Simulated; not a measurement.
## E(M) for CrPdO2 (R-3m)

```yaml
crystal:
  lattice:
    - [1.47206, 0.84989, 6.01940]
    - [-1.47206, 0.84989, 6.01940]
    - [0.00000, -1.69978, 6.01940]
  atoms:
    - { symbol: Cr, position: [0.50000, 0.50000, 0.50000] }
    - { symbol: Pd, position: [0.00000, 0.00000, 0.00000] }
    - { symbol: O, position: [0.88867, 0.88867, 0.88867] }
    - { symbol: O, position: [0.11133, 0.11133, 0.11133] }
```

The geometry is a structure from the Materials Project, held fixed and not relaxed.

Common settings: PBE, 10×10×10 k mesh, Fermi–Dirac smearing of 0.05 eV. PAW means the program on its default frozen-core files; LAPW is all-electron LAPW. Site moments are integrated in spheres about the atoms, whose radii differ between the methods. Start moments of the first PAW run (μB): Cr1 3.

Each run fixes M = N↑ − N↓ with two Fermi levels; the holding field B = (E_F↑ − E_F↓)/2μB is the slope of the free energy against M over μB. Energies count from each method's free run. The held moment starts on the atoms that carry the free run's moments.

The free PAW run: Site moments (μB): Cr1 2.31, Pd2 -0.02, O3 0.01, O4 0.01. Cell moment 2.81 μB.

```tsv
M (μB/cell)	ΔF PAW (meV/cell)	ΔF LAPW (meV/cell)	B, PAW (T)	largest site moment, PAW (μB)	pressure, PAW (GPa)
0.00	+1035.7	–	–	0.00	-3.6
0.93	+812.9	+822.9	-7128	1.17	-0.9
1.88	+255.2	+258.6	-11812	2.06	3.3
2.53	+27.9	+28.9	-3132	2.25	3.5
3.09	+23.6	–	+2760	2.32	4.0
3.51	+196.6	–	+10841	2.34	?
4.21	?	–	+28140	2.44	10.2
```

**Question.** Give the missing entry: row "3.51", column "pressure, PAW (GPa)".

**Answer.** 5.6.

**Question.** Give the missing entry: row "4.21", column "ΔF PAW (meV/cell)".

**Answer.** +889.1.

Against an unpolarised PAW run, spin polarisation gains 258.9 meV per atom; the pressure goes from -3.6 to 3.7 GPa, the usual magnetovolume effect: the magnetic state wants the larger volume.

**Question.** Fit ΔF = E₀ + a₂M² + a₄M⁴ to the PAW points up to M = 3.51 μB, leaving out M = 2.53. What does the fit give, and how well does it predict the point left out?

**Answer.** E₀ = +1022.1 meV, a₂ = -261.97 meV/μB², a₄ = +15.984 meV/μB⁴, with a worst miss of 45.6 meV. At M = 2.53 it gives +0.1 meV against the computed +27.9. Since a₂ < 0 the minimum lies at M₀ = √(−a₂/2a₄) = 2.86 μB, against 2.81 μB from the free run.

**Question.** Check μB·B = dF/dM between M = 3.09 and 3.51 μB with the PAW numbers.

**Answer.** ΔF/ΔM = +173.0 meV / 0.42 = +411.9 meV per μB, which is +7117 T with μB = 0.05788 meV/T. The mean of the two holding fields is +6800 T. The slope equals the mean of B over the step, so the two agree where B(M) is nearly straight between its ends, and here they lie within a tenth of each other.

Separate runs put a uniform field on the spins (g = 2):

| field (T) | M PAW (μB/cell) | M LAPW (μB/cell) |
| --- | --- | --- |
| 300 | 2.829 | 2.831 |
| 600 | 2.853 | 2.855 |

The rows needn't lie on one branch: at M = 0 the run is unmagnetised, so slopes across such rows needn't follow B.

The runs typed with the search for lower states off end where their start leads. The magnetic state is the one that this cell and start allow. It needn't be the compound's measured order, which may need a larger cell or be absent.

Run times: 17 timed runs behind this (inputs of 4 atoms) took 3.6 s to 2.3 min of wall time each (median 12 s), on 2 threads of Arm Neoverse V2. Launch command: `dft run input.yaml --threads 2 --pin off --max-ram 6144MiB --backend cpu --events-out ev --progress --plain --runs-dir out`. The hosts were shared with other jobs. The program was a development build.
